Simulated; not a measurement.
MgTe:

```
Te Mg
1.0
     4.21429    0.00000    0.00000
    -2.10715    3.64969    0.00000
     0.00000    0.00000    6.86211
Te Mg
2 2
Direct
  0.66667 0.33333 0.75000
  0.33333 0.66667 0.25000
  0.00000 0.00000 0.00000
  0.00000 0.00000 0.50000
```

The cell comes from a database or a generator and needn't be the stable form of this composition.

Base run:

```yaml
Program: an electronic-structure code
Functional: r2SCAN
Potentials_or_basis: all-electron LAPW, scalar-relativistic
Cutoff: 152 eV (chosen from the basis error)
Basis_error_allowed: 0.002 eV/atom
k_mesh: 7 × 7 × 4
Occupations: fermi-dirac, width 0.05 eV
Spin: no spin polarisation
```

Its results: band gap on the k mesh 1.61 eV, indirect (least direct gap 2.70 eV); pressure -0.1 GPa.

Q: The run is repeated on the same cell with these changes: functional from r2SCAN to LDA. What comes out?

A: Band gap on the k mesh 0.98 eV, indirect (least direct gap 1.68 eV); pressure -2.6 GPa.

r2SCAN gives the wider gap, since meta-GGAs in the generalised Kohn-Sham scheme recover part of the derivative discontinuity.

Caveats: spin-orbit coupling is left out, which moves the levels of the heavy elements; the mesh misses the band edges, which the band path finds closer together.

Wall time of the runs with 4 atoms in the input: LDA band structure, 13 s; r2SCAN band structure, 15 s. They ran on 2 threads of Intel Xeon at 2.7 GHz. The times give a sense of scale, and aren't a controlled comparison. The hosts were shared with other jobs. The program was a development build.
